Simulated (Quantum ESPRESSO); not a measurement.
# KCl (Pm-3m) in Quantum ESPRESSO: further runs

The runs below take KCl through single point, equation of state, with LDA.

All numbers are computed with Quantum ESPRESSO 7.5; they aren't measurements. Logs are shortened: lines on timing, memory, paths and dates and some standing lists are left out, and cuts for length are marked.

**1. The crystal as given**

The structure is cubic, space group Pm-3m (No. 221). Conventional cell: a = 3.839 Å, b = 3.839 Å, c = 3.839 Å, α = 90.00°, β = 90.00°, γ = 90.00°. K (site symmetry m-3m) is surrounded by 8 Cl at 3.32 Å. Cl (site symmetry m-3m) has 8 K at 3.32 Å as nearest neighbours.

Measurements of this composition are mostly on another form, of space group No. 225.

**2. Single point, LDA, 26.60 Å³/atom**

The input, pw.in:

```
&CONTROL
  calculation = 'scf'
  prefix = 'pwscf'
  outdir = './tmp'
  pseudo_dir = './pseudo'
  tstress = .true.
  disk_io = 'nowf'
/
&SYSTEM
  ibrav = 0
  nat = 2
  ntyp = 2
  ecutwfc = 45
  ecutrho = 360
  nbnd = 14
  occupations = 'smearing'
  smearing = 'fd'
  degauss = 0.00367493
/
&ELECTRONS
  conv_thr = 4d-10
  electron_maxstep = 120
  mixing_beta = 0.5
/
ATOMIC_SPECIES
K     39.0983 k_lda_v1.4.uspp.F.UPF
Cl    35.4500 cl_lda_v1.4.uspp.F.UPF
CELL_PARAMETERS angstrom
   3.7608230702    0.0000000000    0.0000000000
   0.0000000000    3.7608230702    0.0000000000
   0.0000000000    0.0000000000    3.7608230702
ATOMIC_POSITIONS crystal
K      0.0000000000    0.0000000000    0.0000000000
Cl     0.5000000000    0.5000000000    0.5000000000
K_POINTS automatic
7 7 7 0 0 0
```

Potentials or basis: GBRV 1.5 LDA.

On the command line:

```bash
$ OMP_NUM_THREADS=1 mpirun -n 2 pw.x -nk 2 -in pw.in > pw.out
```

pw.out:

```text
This program is part of the open-source Quantum ESPRESSO suite
     for quantum simulation of materials; please cite
[... 13 lines left out ...]
     --------------------
     sticks:   dense  smooth     PW     G-vecs:    dense   smooth      PW
     Sum        1449     725    221                41395    14771    2469

     Using Slab Decomposition

     bravais-lattice index     =            0
     lattice parameter (alat)  =       7.1069  a.u.
     unit-cell volume          =     358.9594 (a.u.)^3
     number of atoms/cell      =            2
     number of atomic types    =            2
     number of electrons       =        16.00
     number of Kohn-Sham states=           14
     kinetic-energy cutoff     =      45.0000  Ry
     charge density cutoff     =     360.0000  Ry
     scf convergence threshold =      4.0E-10
     mixing beta               =       0.5000
     number of iterations used =            8  plain     mixing
     Exchange-correlation=  SLA  PZ   NOGX NOGC
                           (   1   1   0   0   0   0   0)

     celldm(1)=   7.106926  celldm(2)=   0.000000  celldm(3)=   0.000000
     celldm(4)=   0.000000  celldm(5)=   0.000000  celldm(6)=   0.000000

     crystal axes: (cart. coord. in units of alat)
               a(1) = (   1.000000   0.000000   0.000000 )
               a(2) = (   0.000000   1.000000   0.000000 )
               a(3) = (   0.000000   0.000000   1.000000 )

     reciprocal axes: (cart. coord. in units 2 pi/alat)
               b(1) = (  1.000000  0.000000  0.000000 )
               b(2) = (  0.000000  1.000000  0.000000 )
               b(3) = (  0.000000  0.000000  1.000000 )

     PseudoPot. # 1 for K  read from file:
     k_lda_v1.4.uspp.F.UPF
     Pseudo is Ultrasoft + core correction, Zval =  9.0
     Generated by new atomic code, or converted to UPF format
     Using radial grid of  841 points,  6 beta functions with:
                l(1) =   0
                l(2) =   0
                l(3) =   1
                l(4) =   1
                l(5) =   2
                l(6) =   2
     Q(r) pseudized with  6 coefficients,  rinner =    1.500   1.500   1.500
                                                       1.500   1.500

     PseudoPot. # 2 for Cl read from file:
     cl_lda_v1.4.uspp.F.UPF
     Pseudo is Ultrasoft + core correction, Zval =  7.0
     Generated by new atomic code, or converted to UPF format
     Using radial grid of  909 points,  6 beta functions with:
                l(1) =   0
                l(2) =   0
                l(3) =   1
                l(4) =   1
                l(5) =   2
                l(6) =   2
     Q(r) pseudized with  8 coefficients,  rinner =    1.300   1.300   1.300
                                                       1.300   1.300

     atomic species   valence    mass     pseudopotential
     K                 9.00    39.09830     K ( 1.00)
     Cl                7.00    35.45000     Cl( 1.00)

     48 Sym. Ops., with inversion, found

   Cartesian axes

     site n.     atom                  positions (alat units)
         1        K      tau(   1) = (   0.0000000   0.0000000   0.0000000  )
         2        Cl     tau(   2) = (   0.5000000   0.5000000   0.5000000  )

     number of k points=    20  Fermi-Dirac smearing, width (Ry)=  0.0037
                       cart. coord. in units 2pi/alat
        k(    1) = (   0.0000000   0.0000000   0.0000000), wk =   0.0058309
        k(    2) = (   0.0000000   0.0000000   0.1428571), wk =   0.0349854
        k(    3) = (   0.0000000   0.0000000   0.2857143), wk =   0.0349854
        k(    4) = (   0.0000000   0.0000000   0.4285714), wk =   0.0349854
        k(    5) = (   0.0000000   0.1428571   0.1428571), wk =   0.0699708
        k(    6) = (   0.0000000   0.1428571   0.2857143), wk =   0.1399417
[... 12 lines left out ...]
        k(   19) = (   0.2857143   0.4285714   0.4285714), wk =   0.1399417
        k(   20) = (   0.4285714   0.4285714   0.4285714), wk =   0.0466472

     Dense  grid:    41395 G-vectors     FFT dimensions: (  45,  45,  45)

     Smooth grid:    14771 G-vectors     FFT dimensions: (  32,  32,  32)

     Initial potential from superposition of free atoms

     starting charge      15.4972, renormalised to      16.0000

     negative rho (up, down):  1.557E-02 0.000E+00
     Starting wfcs are   12 randomized atomic wfcs +    2 random wfcs

     Self-consistent Calculation

     iteration #  1     ecut=    45.00 Ry     beta= 0.50
     Davidson diagonalization with overlap
     ethr =  1.00E-02,  avg # of iterations =  9.6

     Threshold (ethr) on eigenvalues was too large:
     Diagonalizing with lowered threshold

     Davidson diagonalization with overlap
     ethr =  6.46E-04,  avg # of iterations =  3.4

     negative rho (up, down):  1.520E-02 0.000E+00

     total energy              =     -90.51792838 Ry
     estimated scf accuracy    <       0.10096972 Ry

     iteration #  2     ecut=    45.00 Ry     beta= 0.50
     Davidson diagonalization with overlap
     ethr =  6.31E-04,  avg # of iterations =  4.2

     negative rho (up, down):  1.473E-02 0.000E+00

     total energy              =     -90.53559078 Ry
     estimated scf accuracy    <       0.00591042 Ry

     iteration #  3     ecut=    45.00 Ry     beta= 0.50
     Davidson diagonalization with overlap
     ethr =  3.69E-05,  avg # of iterations =  8.4

     negative rho (up, down):  1.451E-02 0.000E+00

     total energy              =     -90.53627076 Ry
     estimated scf accuracy    <       0.00076122 Ry

     iteration #  4     ecut=    45.00 Ry     beta= 0.50
     Davidson diagonalization with overlap
     c_bands:  1 eigenvalues not converged
     ethr =  4.76E-06,  avg # of iterations =  6.0

     negative rho (up, down):  1.445E-02 0.000E+00

     total energy              =     -90.53632367 Ry
     estimated scf accuracy    <       0.00006604 Ry

     iteration #  5     ecut=    45.00 Ry     beta= 0.50
     Davidson diagonalization with overlap
     ethr =  4.13E-07,  avg # of iterations =  2.9

     negative rho (up, down):  1.446E-02 0.000E+00

     total energy              =     -90.53633197 Ry
     estimated scf accuracy    <       0.00000066 Ry

     iteration #  6     ecut=    45.00 Ry     beta= 0.50
     Davidson diagonalization with overlap
     ethr =  4.13E-09,  avg # of iterations =  8.7

     negative rho (up, down):  1.445E-02 0.000E+00

     total energy              =     -90.53633404 Ry
     estimated scf accuracy    <       0.00000017 Ry

     iteration #  7     ecut=    45.00 Ry     beta= 0.50
     Davidson diagonalization with overlap
     ethr =  1.08E-09,  avg # of iterations =  3.0

     negative rho (up, down):  1.445E-02 0.000E+00

     total energy              =     -90.53633409 Ry
     estimated scf accuracy    <          4.8E-09 Ry

     iteration #  8     ecut=    45.00 Ry     beta= 0.50
     Davidson diagonalization with overlap
     ethr =  3.02E-11,  avg # of iterations =  6.3

     negative rho (up, down):  1.445E-02 0.000E+00

     total energy              =     -90.53633410 Ry
     estimated scf accuracy    <          1.1E-09 Ry

     iteration #  9     ecut=    45.00 Ry     beta= 0.50
     Davidson diagonalization with overlap
     ethr =  6.63E-12,  avg # of iterations =  3.5

     negative rho (up, down):  1.445E-02 0.000E+00

     End of self-consistent calculation

          k = 0.0000 0.0000 0.0000 (  1839 PWs)   bands (ev):

   -25.1966 -10.2021  -8.7593  -8.7593  -8.7593   2.2027   2.2027   2.2027
     7.0475   8.6048   8.6048  13.0186  13.0186  13.0186

          k = 0.0000 0.0000 0.1429 (  1823 PWs)   bands (ev):

   -25.1915 -10.2369  -8.7514  -8.7514  -8.7349   1.7674   2.1977   2.1977
     7.5524   8.7808   9.0657  12.9381  12.9381  13.1223

          k = 0.0000 0.0000 0.2857 (  1827 PWs)   bands (ev):

   -25.1800 -10.3183  -8.7339  -8.7339  -8.6714   0.9875   2.1853   2.1853
     8.6384   9.2807  10.0852  12.8437  12.8437  13.3842

          k = 0.0000 0.0000 0.4286 (  1828 PWs)   bands (ev):

   -25.1708 -10.3862  -8.7197  -8.7197  -8.6124   0.4720   2.1743   2.1743
     9.7715   9.9238  10.6869  12.4404  12.8894  12.8896

          k = 0.0000 0.1429 0.1429 (  1841 PWs)   bands (ev):

   -25.1865 -10.2471  -8.8150  -8.7441  -8.6726   1.6800   1.9272   2.2019
     7.9727   9.0619   9.3641  12.5764  12.7568  13.4133

          k = 0.0000 0.1429 0.2857 (  1833 PWs)   bands (ev):

   -25.1752 -10.2806  -8.8322  -8.7273  -8.6428   1.0551   1.8985   2.2107
     8.8681   9.4759  10.2852  12.3159  12.4769  13.3715

          k = 0.0000 0.1429 0.4286 (  1839 PWs)   bands (ev):

   -25.1661 -10.3174  -8.7941  -8.7139  -8.6568   0.5890   1.9292   2.2169
     9.7227   9.9227  10.7965  12.2414  12.3900  12.8662

          k = 0.0000 0.2857 0.2857 (  1835 PWs)   bands (ev):

   -25.1643 -10.1985  -8.9386  -8.7125  -8.6875   1.1172   1.4420   2.2688
     9.1102   9.6216  11.1420  11.7687  12.3085  12.6808

          k = 0.0000 0.2857 0.4286 (  1832 PWs)   bands (ev):

   -25.1556 -10.1392  -8.9421  -8.7956  -8.7005   0.8603   1.4499   2.3162
     9.0162   9.7742  11.6290  11.7546  11.9663  12.7454

          k = 0.0000 0.4286 0.4286 (  1822 PWs)   bands (ev):

   -25.1471  -9.9560  -9.0361  -8.9690  -8.6897   1.0723   1.1350   2.3998
     8.4388   9.5498  11.2397  11.3623  13.1594  13.3104

          k = 0.1429 0.1429 0.1429 (  1839 PWs)   bands (ev):

   -25.1815 -10.2417  -8.8060  -8.8060  -8.6350   1.6618   1.9214   1.9214
     8.3672   9.4810   9.4810  12.4247  12.4247  13.2653

          k = 0.1429 0.1429 0.2857 (  1840 PWs)   bands (ev):

   -25.1704 -10.2409  -8.8457  -8.7859  -8.6344   1.1247   1.9071   1.9213
     9.1725   9.7849  10.3534  12.1582  12.1597  12.6009

          k = 0.1429 0.1429 0.4286 (  1829 PWs)   bands (ev):

   -25.1615 -10.2524  -8.8047  -8.7696  -8.6908   0.6838   1.8944   2.0146
     9.9410  10.0943  10.5163  11.9971  12.2736  12.5555

          k = 0.1429 0.2857 0.2857 (  1833 PWs)   bands (ev):

   -25.1597 -10.1524  -8.9271  -8.7909  -8.6868   1.1947   1.4238   1.9626
     9.4983  10.0689  10.9718  11.6167  11.8455  12.2850

          k = 0.1429 0.2857 0.4286 (  1830 PWs)   bands (ev):

   -25.1511 -10.0856  -8.9335  -8.8203  -8.7550   0.8982   1.4342   2.0221
     9.3399  10.2388  10.9644  11.6201  12.3084  12.5157

          k = 0.1429 0.4286 0.4286 (  1815 PWs)   bands (ev):

   -25.1427  -9.9172  -9.0226  -8.9665  -8.7462   1.0575   1.1021   2.0648
     8.8024  10.1055  11.1375  11.2196  13.0523  13.1288

          k = 0.2857 0.2857 0.2857 (  1824 PWs)   bands (ev):

   -25.1493 -10.0437  -8.9011  -8.9011  -8.7527   1.3649   1.3814   1.3814
    10.2946  10.6774  10.6774  10.9662  11.9859  11.9859

          k = 0.2857 0.2857 0.4286 (  1826 PWs)   bands (ev):

   -25.1409  -9.9520  -8.9359  -8.8800  -8.8604   0.9738   1.3457   1.5132
     9.9396  10.4975  10.8028  11.7571  12.0784  12.4212

          k = 0.2857 0.4286 0.4286 (  1809 PWs)   bands (ev):

   -25.1327  -9.8253  -8.9918  -8.9643  -8.8703   1.0196   1.0265   1.4272
     9.7486  10.8449  10.9835  11.4635  12.6284  12.7176

          k = 0.4286 0.4286 0.4286 (  1832 PWs)   bands (ev):

   -25.1247  -9.7456  -8.9670  -8.9670  -8.9670   0.9644   0.9644   1.0115
    10.6200  10.9353  10.9353  12.2477  12.3725  12.3725

     the Fermi energy is     4.0108 ev

!    total energy              =     -90.53633410 Ry
     estimated scf accuracy    <          7.4E-11 Ry
     smearing contrib. (-TS)   =      -0.00000000 Ry
     internal energy E=F+TS    =     -90.53633410 Ry

     The total energy is F=E-TS. E is the sum of the following terms:
     one-electron contribution =     -22.87843248 Ry
     hartree contribution      =      16.81319846 Ry
     xc contribution           =     -18.35353664 Ry
     ewald contribution        =     -66.11756343 Ry

     convergence has been achieved in   9 iterations

     Computing stress (Cartesian axis) and pressure

     negative rho (up, down):  1.445E-02 0.000E+00
          total   stress  (Ry/bohr**3)                   (kbar)     P=      -25.17
  -0.00017109   0.00000000   0.00000000          -25.17        0.00        0.00
   0.00000000  -0.00017109   0.00000000            0.00      -25.17        0.00
   0.00000000   0.00000000  -0.00017109            0.00        0.00      -25.17

=------------------------------------------------------------------------------=
   JOB DONE.
=------------------------------------------------------------------------------=
```

It took 11 s on 2 MPI ranks of Intel Xeon Platinum 8259CL at 2.50GHz (Skylake/Cascade Lake), shared host; peak memory 0.26 GiB.

What came out:

```yaml
Free_energy: -1231.8096 eV
Pressure: -2.5 GPa
Band_gap_on_the_k_mesh: 4.65 eV, indirect (least direct gap 4.84 eV)
```

Caveat: an odd mesh through Γ misses points on the zone boundary, where band edges often lie.

**3. Single point, LDA, 27.16 Å³/atom**

Edit pw.in of step 2 so:

```diff
@@ -28,5 +28,5 @@
 CELL_PARAMETERS angstrom
-   3.7608230702    0.0000000000    0.0000000000
-   0.0000000000    3.7608230702    0.0000000000
-   0.0000000000    0.0000000000    3.7608230702
+   3.7873086124    0.0000000000    0.0000000000
+   0.0000000000    3.7873086124    0.0000000000
+   0.0000000000    0.0000000000    3.7873086124
 ATOMIC_POSITIONS crystal
```

Potentials or basis: GBRV 1.5 LDA.

On the command line:

```bash
$ OMP_NUM_THREADS=1 mpirun -n 2 pw.x -nk 2 -in pw.in > pw.out
```

Run time: 10 s. Hardware: 2 MPI ranks of Intel Xeon Platinum 8259CL at 2.50GHz (Skylake/Cascade Lake), shared host; peak memory 0.26 GiB.

The run converged. Its results:

| Property | Result |
| --- | --- |
| Free energy | -1231.7922 eV |
| Pressure | -2.8 GPa |
| Band gap on the k mesh | 4.55 eV, indirect (least direct gap 4.75 eV) |

Caveat: an odd mesh through Γ misses points on the zone boundary, where band edges often lie.

**4. Single point, LDA, 27.73 Å³/atom**

Edit pw.in of step 3 so:

```diff
@@ -28,5 +28,5 @@
 CELL_PARAMETERS angstrom
-   3.7873086124    0.0000000000    0.0000000000
-   0.0000000000    3.7873086124    0.0000000000
-   0.0000000000    0.0000000000    3.7873086124
+   3.8134288075    0.0000000000    0.0000000000
+   0.0000000000    3.8134288075    0.0000000000
+   0.0000000000    0.0000000000    3.8134288075
 ATOMIC_POSITIONS crystal
```

On the command line:

```bash
$ OMP_NUM_THREADS=1 mpirun -n 2 pw.x -nk 2 -in pw.in > pw.out
```

Run time: 11 s. Hardware: 2 MPI ranks of Intel Xeon Platinum 8259CL at 2.50GHz (Skylake/Cascade Lake), shared host; peak memory 0.26 GiB.

The run converged. Its results:

```yaml
Free_energy: -1231.7726 eV
Pressure: -3.1 GPa
Band_gap_on_the_k_mesh: 4.47 eV, indirect (least direct gap 4.66 eV)
```

Caveat: an odd mesh through Γ misses points on the zone boundary, where band edges often lie.

**5. Single point, LDA, 28.29 Å³/atom**

Edit pw.in of step 4 so:

```diff
@@ -28,5 +28,5 @@
 CELL_PARAMETERS angstrom
-   3.8134288075    0.0000000000    0.0000000000
-   0.0000000000    3.8134288075    0.0000000000
-   0.0000000000    0.0000000000    3.8134288075
+   3.8391960000    0.0000000000    0.0000000000
+   0.0000000000    3.8391960000    0.0000000000
+   0.0000000000    0.0000000000    3.8391960000
 ATOMIC_POSITIONS crystal
```

On the command line:

```bash
$ OMP_NUM_THREADS=1 mpirun -n 2 pw.x -nk 2 -in pw.in > pw.out
```

It took 11 s on 2 MPI ranks of Intel Xeon Platinum 8259CL at 2.50GHz (Skylake/Cascade Lake), shared host; peak memory 0.28 GiB.

Results (log left out):

| Property | Result |
| --- | --- |
| Free energy | -1231.7512 eV |
| Pressure | -3.4 GPa |
| Band gap on the k mesh | 4.38 eV, indirect (least direct gap 4.57 eV) |

Caveat: an odd mesh through Γ misses points on the zone boundary, where band edges often lie.

**6. Single point, LDA, 28.86 Å³/atom**

Edit pw.in of step 5 so:

```diff
@@ -28,5 +28,5 @@
 CELL_PARAMETERS angstrom
-   3.8391960000    0.0000000000    0.0000000000
-   0.0000000000    3.8391960000    0.0000000000
-   0.0000000000    0.0000000000    3.8391960000
+   3.8646218801    0.0000000000    0.0000000000
+   0.0000000000    3.8646218801    0.0000000000
+   0.0000000000    0.0000000000    3.8646218801
 ATOMIC_POSITIONS crystal
```

Potentials or basis: GBRV 1.5 LDA.

On the command line:

```bash
$ OMP_NUM_THREADS=1 mpirun -n 2 pw.x -nk 2 -in pw.in > pw.out
```

Wall time 12 s (2 MPI ranks of Intel Xeon Platinum 8259CL at 2.50GHz (Skylake/Cascade Lake), shared host); peak memory 0.28 GiB.

Results (log left out):

```
Free energy            : -1231.7280 eV
Pressure               : -3.6 GPa
Band gap on the k mesh : 4.30 eV, indirect (least direct gap 4.49 eV)
```

Caveat: an odd mesh through Γ misses points on the zone boundary, where band edges often lie.

**7. Single point, LDA, 29.43 Å³/atom**

Edit pw.in of step 6 so:

```diff
@@ -28,5 +28,5 @@
 CELL_PARAMETERS angstrom
-   3.8646218801    0.0000000000    0.0000000000
-   0.0000000000    3.8646218801    0.0000000000
-   0.0000000000    0.0000000000    3.8646218801
+   3.8897175305    0.0000000000    0.0000000000
+   0.0000000000    3.8897175305    0.0000000000
+   0.0000000000    0.0000000000    3.8897175305
 ATOMIC_POSITIONS crystal
```

On the command line:

```bash
$ OMP_NUM_THREADS=1 mpirun -n 2 pw.x -nk 2 -in pw.in > pw.out
```

It took 12 s on 2 MPI ranks of Intel Xeon Platinum 8259CL at 2.50GHz (Skylake/Cascade Lake), shared host; peak memory 0.28 GiB.

The run converged. Its results:

```
Free energy            : -1231.7035 eV
Pressure               : -3.8 GPa
Band gap on the k mesh : 4.23 eV, indirect (least direct gap 4.41 eV)
```

Caveat: an odd mesh through Γ misses points on the zone boundary, where band edges often lie.

**8. Single point, LDA, 29.99 Å³/atom**

Edit pw.in of step 7 so:

```diff
@@ -28,5 +28,5 @@
 CELL_PARAMETERS angstrom
-   3.8897175305    0.0000000000    0.0000000000
-   0.0000000000    3.8897175305    0.0000000000
-   0.0000000000    0.0000000000    3.8897175305
+   3.9144934694    0.0000000000    0.0000000000
+   0.0000000000    3.9144934694    0.0000000000
+   0.0000000000    0.0000000000    3.9144934694
 ATOMIC_POSITIONS crystal
```

On the command line:

```bash
$ OMP_NUM_THREADS=1 mpirun -n 2 pw.x -nk 2 -in pw.in > pw.out
```

Run time: 12 s. Hardware: 2 MPI ranks of Intel Xeon Platinum 8259CL at 2.50GHz (Skylake/Cascade Lake), shared host; peak memory 0.28 GiB.

The run converged. Its results:

```yaml
Free_energy: -1231.6777 eV
Pressure: -3.9 GPa
Band_gap_on_the_k_mesh: 4.16 eV, indirect (least direct gap 4.34 eV)
```

Caveat: an odd mesh through Γ misses points on the zone boundary, where band edges often lie.

**9. Equation of state, LDA**

Potentials or basis: GBRV 1.5 LDA.

This step only gathers the single runs of the series.

What came out:

* Equilibrium volume: 24.05 Å³/atom (rough: see the caveat)
* Bulk modulus: 29 GPa (rough)

Energy against volume, from the lowest point:
```
volume (Å³/atom)  energy (meV/atom)
          26.596               0.00
          27.162               8.69
          27.728              18.47
          28.294              29.19
          28.860              40.78
          29.426              53.06
          29.991              65.92
```

Caveat: the minimum lies near or beyond the end of the volumes run.
